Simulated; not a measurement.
Computed properties of LaBi

```
La Bi
1.0
     0.00000    3.28250    3.28250
     3.28250    0.00000    3.28250
     3.28250    3.28250    0.00000
La Bi
1 1
Direct
  0.00000 0.00000 0.00000
  0.50000 0.50000 0.50000
```

Atoms are numbered in the order listed.

The cell is COD entry 9008657, as deposited and not checked against the literature; nothing was relaxed. It differs from other determinations.

Spin–orbit coupling is left out, though it moves levels of the heavy atoms by tenths of an eV or more.

Methods: DFT, PBE, all-electron LAPW, scalar-relativistic; DFT, PBE, PAW with the program's default frozen-core files, scalar-relativistic.

For LAPW: a Γ-centred 10×10×10 k mesh, Fermi–Dirac smearing of 0.03 eV, basis error target 0.25 meV/atom, no spin polarisation. PAW takes a cutoff of 420 eV at this cell. The runs share mesh, smearing and spin set-up. Values come from LAPW unless marked.

```json
{
 "Bader charges (from the PAW run)": "La1 +1.41, Bi2 -1.41 e",
 "Löwdin charges (with 0.02 e of the cell spilling out of the atomic basis, so their sizes and signs hang on that basis)": "La1 0.37, Bi2 -0.34 e",
 "Density of states at the Fermi level (0.2 eV bin)": "0.18 states/eV per cell",
 "Volume per atom": "35.37 Å³"
}
```

(1) Pressure at this cell: what does the calculation give?

(2) Give the computed value. Band gap.

Results:

(1) 2.28 GPa.

(2) None at this level of theory (metallic, semimetallic, or a small gap that the functional closes).

Cost: of two timed runs behind this (inputs of 2 atoms), the shorter took 14 s of wall time and the longer 28 s, on one thread (processor not recorded). The program was a development build.
